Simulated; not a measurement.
Runs of the program on KCrO2. The structure is trigonal, space group R-3m (No. 166). The conventional cell has a = 3.044 Å, b = 3.044 Å, c = 17.892 Å, α = 90.00°, β = 90.00°, γ = 120.00°. K (site symmetry -3m) has 6 O at 2.63 Å as nearest neighbours. Cr (site symmetry -3m) is surrounded by 6 O at 2.04 Å. O (site symmetry 3m) has 3 Cr at 2.04 Å as nearest neighbours.

```tsv
level	spin	U	gap on the mesh (eV)	pressure (GPa)	moment (μB)	largest force (eV/Å)
PBE	collinear, program default start	-	(c)	3.7	3.00	0.15
LDA+U	collinear, ferromagnetic start	Cr d U = 7 eV	(a)	-3.2	3.00	0.09
LDA+U	off	Cr d U = 7 eV	(b)	-9.4	-	0.47
PBE+U	collinear, random start	Cr d U = 3 eV	2.85	5.6	3.00	0.05
```

Alike in all rows: task single point; potentials or basis all-electron LAPW, scalar-relativistic; cell as given; k mesh 7 × 7 × 7; cutoff (eV) 359; smearing gaussian 0.05 eV; basis error allowed 0.002 eV/atom.

Q: Fill in the values left out.

A: (a) 3.25; (b) none; (c) 1.29.

Caveats: an odd mesh through Γ misses points on the zone boundary, where band edges often lie (some runs); a cell with one magnetic atom can't hold antiferromagnetic order, which such compounds often take (some runs); U is the effective U less J, on atomic orbitals that reach past the spheres (some runs); the magnetic state may not be the lowest (some runs); the k mesh is thin for a metal, which can move the energy by tens of meV per atom (some runs); an odd number of electrons without spin polarisation forces a metal (some runs); a magnetic or distorted state may lie lower (some runs).

Wall times with 4 atoms in the input: PBE single point, 29 s; PBE+U single point, 38 s; LDA+U single point (2 runs), 24 s to 3.5 min each. They ran on 4 threads of Intel Xeon at 2.5 GHz (Skylake/Cascade Lake). Launch command: `dft run input.yaml --threads 4 --pin off --max-ram 12288MiB --backend cpu --events-out ev --progress --plain --runs-dir out`. Each time covers all that its run computed. The hosts were shared, so the times are rough. The program was a development build.
